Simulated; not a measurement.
# CsSnBr$_{3}$: how the free axis answers a strain

CsSnBr$_{3}$, Pm-3m, a = 5.763 Å. The structure is a Materials Project entry; whether it is the stable form wasn't checked. The program: PBEsol, PAW, 420 eV, Γ-centred 6×6×6 mesh on 5 atoms, Gaussian smearing 0.02 eV; no spin polarisation. Series: biaxial strain in the a-b plane, c and atoms relaxed; x is the strain in per cent. y is the change of c in per cent of 5.763 Å.

```
x (%) y (%)
 -6.0      ?
 -4.0   1.25
 -2.0   0.61
  0.0   0.00
  2.0  -0.48
  4.0  -0.95
  6.0  -1.38
```

Q: Fit y = c1 x + c2 x² to the other rows, say what c1 measures, and predict the missing y.

A: Least squares on the rows shown. y = −0.2775 x + 0.008465 x². With no stress along c, c1 = −2C12/C11 = -0.278. At x = -6.0 the fit asked for gives 1.97 %. The run gave 1.94 %, so the fit is 0.03 % too high, within twice the rms miss on the fitted rows (0.03 %).

Symmetry holds off the tilts and polar distortions that many cubic perovskites undergo.

Cost: 11 of the runs behind this (inputs of 5 atoms) took 7 s to 2.2 min of wall time each (median 97 s), on one thread of Arm Neoverse N1 or Intel Xeon Platinum 8488C (Sapphire Rapids). The hosts were shared, and the program was a development build.
